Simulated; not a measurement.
All numbers below come from an electronic-structure code, DFT PBE, scalar-relativistic, plane waves, PAW. All cells share a 420 eV cutoff and Γ-centred k meshes spaced at most about 0.3 Å⁻¹ (about 0.25 or finer for metals, 2π included). No spin polarisation.

Temperature and zero-point effects are left out.

Problem. Order these relaxed structures of TaS2 by energy, lowest first, with the energy over the lowest of them.
A.

```xyz
6
Lattice="3.3400 0.0000 0.0000 -1.6700 2.8925 0.0000 0.0000 0.0000 13.9483" Properties=species:S:1:pos:R:3 pbc="T T T"
Ta    0.0000    0.0000    3.4871
Ta    0.0000    0.0000   10.4612
S     0.0000    1.9283    1.9232
S     1.6700    0.9642    8.8974
S     1.6700    0.9642   12.0251
S     0.0000    1.9283    5.0509
```

B.

```xyz
3
Lattice="1.6891 0.9752 6.8193 -1.6891 0.9752 6.8193 0.0000 -1.9504 6.8193" Properties=species:S:1:pos:R:3 pbc="T T T"
Ta    0.0000    0.0000    0.0000
S     0.0000    0.0000    5.2866
S     0.0000    0.0000   15.1713
```

Solution. A (0 meV/atom), B (20 meV/atom). Forms: A P6_3/mmc; B cadmium chloride type, R-3m. Counting S atoms around Ta (those within 1.25 times the shortest such distance or 1.15 times the sum of covalent radii): A has Ta 6; B has Ta 6. Origin: A, reached from a Materials Project cell; B, reached from a cell as deposited in COD. Shaken at random and relaxed again, B came back.

The k mesh leaves some 4 meV/atom of noise in the energy of each metallic cell. No dispersion correction is applied, so the spacing and binding between layers, chains or molecules are poorly described (P6_3/mmc, R-3m), and this can change margins and order among such cells. These runs have no spin–orbit coupling, which can matter for Ta. In R-3m an odd number of electrons in the primitive cell allows no gap without spin; a larger cell or a magnetic state could open one. A magnetic state wasn't ruled out in cells without spin, among them R-3m. Cells without such a test can be saddle points. Some types were kept out of the candidates beforehand, so the set may lack a known form.
